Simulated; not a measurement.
WN$_{2}$: how the energy converges with the cutoff

WN$_{2}$, P1, a = 5.926 Å, b = 5.938 Å, c = 6.001 Å, α, β, γ = 121.9°, 121.1°, 87.8°. The program: PBE, PAW, cutoff varied, Γ-centred 6×6×6 mesh on 6 atoms, Gaussian smearing 0.02 eV; no spin polarisation. Single points at one geometry with displaced atoms, the cutoff alone changed; ΔE is the energy at zero smearing over the run at 600 eV. The runs up to 350 eV lie under the cutoff recommended for these PAW datasets.

| cutoff (eV) | ΔE (meV/atom) |
| --- | --- |
| 200 | 3401.37 |
| 250 | 818.48 |
| 300 | 194.19 |
| 350 | 42.19 |
| 420 | ? |

Question: Assume ΔE falls exponentially with the cutoff, fit y = ln ΔE against x, the cutoff in eV, to the other rows, and predict the missing value.

Answer: y = 8.132, 6.707, 5.269, 3.742. Means x = 275.0, y = 5.9625; Σ(Δx)² = 12500, ΣΔxΔy = -365.2; the slope is their ratio. y = 14.00 − 0.02922 x, a factor of ten per 79 eV. At 420 eV this gives ΔE = 5.63 meV/atom. The run gave 3.52, a ratio of 1.60. Between neighbouring rows the decay runs from a factor of ten per 65 eV to one per 81 eV, so one exponential is only a rough guide.

Cost: 6 runs of about 4.7 core-minutes in all, on Intel Xeon Platinum 8259CL (Skylake/Cascade Lake) (shared hosts).